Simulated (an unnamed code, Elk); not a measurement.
# Density of states of TiRh

```
CELL_PARAMETERS angstrom
2.98800 0.00000 0.00000
0.00000 2.98800 0.00000
0.00000 0.00000 3.35000
ATOMIC_POSITIONS crystal
Ti 0.50000 0.50000 0.50000
Rh 0.00000 0.00000 0.00000
```

The cell is COD entry 1523124, as deposited and not checked against the literature; nothing was relaxed.

Spin polarisation is left out, and whether a magnetic state lies lower isn't shown here.

Computed with DFT, PBE, all-electron APW+lo, Dirac cores, scalar-relativistic bands (Elk 11.2.3 with local patches).

Settings: a Γ-centred 10×10×9 k mesh, Fermi–Dirac smearing of 0.0816 eV, R·Kmax = 8 on the mean sphere radius, lmax = 10, no spin polarisation; the unnamed code's LAPW agrees with Elk's plain run of this crystal in finding no gap (where the two part, Elk's levels and gaps are left out).

States per eV and cell, averaged over 0.6 eV, from -7.8 to 6.4 eV, with energies (bin centres) from the Fermi level; empty bins are left out. The partial columns, the largest 4 alone, are parts inside the muffin-tin spheres by angular momentum, or the part between the spheres (interstitial), summed over atoms of an element.

| E (eV) | total | Rh d | Ti d | interstitial | Rh p |
| --- | --- | --- | --- | --- | --- |
| -7.6 | 0.00 | 0.00 | 0.00 | 0.00 | 0.00 |
| -7.1 | 0.08 | 0.00 | 0.00 | 0.04 | 0.00 |
| -6.5 | 0.17 | 0.00 | 0.00 | 0.09 | 0.00 |
| -5.9 | 0.27 | 0.02 | 0.00 | 0.14 | 0.01 |
| -5.3 | 0.77 | 0.21 | 0.04 | 0.32 | 0.02 |
| -4.8 | 2.73 | 1.28 | 0.24 | 0.86 | 0.04 |
| -4.2 | 3.43 | 1.94 | 0.35 | 0.89 | 0.06 |
| -3.6 | 3.29 | 2.09 | 0.34 | 0.70 | 0.05 |
| -3.0 | 3.30 | 2.21 | 0.37 | 0.57 | 0.05 |
| -2.4 | 3.36 | 2.28 | 0.34 | 0.56 | 0.07 |
| -1.9 | 2.11 | 1.16 | 0.28 | 0.45 | 0.10 |
| -1.3 | 0.84 | 0.25 | 0.19 | 0.26 | 0.08 |
| -0.7 | 0.90 | 0.29 | 0.29 | 0.22 | 0.05 |
| -0.1 | 2.10 | 0.58 | 0.98 | 0.39 | 0.07 |
| 0.5 | 3.45 | 0.87 | 1.86 | 0.54 | 0.09 |
| 1.0 | 3.59 | 0.74 | 2.14 | 0.52 | 0.09 |
| 1.6 | 2.42 | 0.36 | 1.68 | 0.29 | 0.04 |
| 2.2 | 2.97 | 0.41 | 2.26 | 0.24 | 0.02 |
| 2.8 | 1.47 | 0.23 | 1.05 | 0.13 | 0.02 |
| 3.3 | 0.61 | 0.09 | 0.34 | 0.10 | 0.03 |
| 3.9 | 0.78 | 0.09 | 0.42 | 0.15 | 0.05 |
| 4.5 | 0.69 | 0.09 | 0.32 | 0.16 | 0.06 |
| 5.1 | 0.59 | 0.08 | 0.23 | 0.16 | 0.06 |
| 5.7 | 0.52 | 0.07 | 0.18 | 0.15 | 0.06 |
| 6.2 | 0.45 | 0.06 | 0.13 | 0.14 | 0.06 |

(1) Which of the resolved shells contributes most within 0.3 eV of the Fermi level?

(2) Where is the centre of the filled Rh d states between -15 eV and the top of the filled states?

Results:

(1) Ti d, with 50 % of all states there; Rh d follows with 27 %.

(2) -3.14 eV from the Fermi level.

Wall times with 2 atoms in the input: unnamed code, 27 s, on one thread (processor not recorded). The unnamed code was a development build.
